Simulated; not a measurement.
MnO: the effect of functional

MnO:

```xyz
2
Lattice="0.0000 2.2532 2.2532 2.2532 0.0000 2.2532 2.2532 2.2532 0.0000" Properties=species:S:1:pos:R:3 pbc="T T T"
Mn    0.0000    0.0000    0.0000
O     2.2532    2.2532    2.2532
```

The cell is a database's computed one.

The cell isn't the ideal one: volume scaled by 1.04.

Alike in all runs:

```yaml
Program: an electronic-structure code
Task: single point
Potentials_or_basis: all-electron LAPW, scalar-relativistic
Cutoff: 315 eV (chosen from the basis error)
Basis_error_allowed: 0.001 eV/atom
k_mesh: 10 × 10 × 10
Occupations: fermi-dirac, width 0.05 eV
Spin: collinear spin, ferromagnetic start
Starting_moments: "[4.0, 0.0] μB"
```

| functional | pressure (GPa) | moment (μB) |
| --- | --- | --- |
| LDA | -18.5 | 4.74 |
| PBEsol | -11.2 | 4.82 |
| r2SCAN | ? | ? |

What does the run with functional r2SCAN give?

Pressure -5.9 GPa; moment 5.00 μB.

Caveats: a cell with one magnetic atom can't hold antiferromagnetic order, which such compounds often take.

Time and hardware: 3 timed runs behind this (inputs of 2 atoms) took 8.4 to 29 s of wall time each, on 2 threads of Arm Neoverse N1 or Arm Neoverse V2. The hosts were shared with other jobs. The program was a development build.
